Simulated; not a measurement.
## BP (F-43m), one atom moved along a line

The calculation used DFT r2SCAN, scalar-relativistic, plane waves, PAW. Cutoff 500 eV, Γ-centred 6×6×6 k-points, Gaussian smearing of 0.05 eV. No spin polarisation. Energies are free energies at this smearing, counted from the undisturbed cell; pressure is positive in compression.

Zero of the scan (relaxed at this level):

```yaml
crystal:
  lattice:
    - [4.53653, 0.00000, 0.00000]
    - [0.00000, -4.53653, 0.00000]
    - [0.00000, 0.00000, -4.53653]
  atoms:
    - { symbol: B, position: [0.00000, 0.00000, 0.00000] }
    - { symbol: B, position: [0.50000, 0.50000, 0.00000] }
    - { symbol: B, position: [0.50000, 0.00000, 0.50000] }
    - { symbol: B, position: [0.00000, 0.50000, 0.50000] }
    - { symbol: P, position: [0.75000, 0.75000, 0.75000] }
    - { symbol: P, position: [0.25000, 0.25000, 0.75000] }
    - { symbol: P, position: [0.25000, 0.75000, 0.25000] }
    - { symbol: P, position: [0.75000, 0.25000, 0.25000] }
```

Atom 5 (P) is moved by x along the Cartesian unit vector (-0.707, 0.707, 0.000); the cell and all other atoms stay fixed.

| x (Å) | ΔE (meV/cell) |
| --- | --- |
| -0.2000 | 473.3 |
| -0.1000 | 117.6 |
| 0.0000 | 0.0 |
| 0.0500 | 29.3 |
| 0.1500 | 265.2 |

Task: Predict the gap on the mesh (eV) at each point.

Result:
```csv
x (Å),gap on the mesh (eV)
-0.2000,0.76
-0.1000,1.10
0.0000,1.41
0.0500,1.30
0.1500,0.92
```

Time and hardware: 5 of the runs behind this (r2SCAN single point; inputs of 8 atoms) took 5.1 to 74 s of wall time each (median 57 s), on 1 to 2 threads of Arm Neoverse V2 or Intel Xeon at 2.5 GHz (Skylake/Cascade Lake). Launch command of the longest: `dft run input.yaml --threads 1 --pin off --max-ram 2560MiB --backend cpu --events-out ev --progress --plain --runs-dir out`. The hosts were shared with other jobs. The program was a development build.
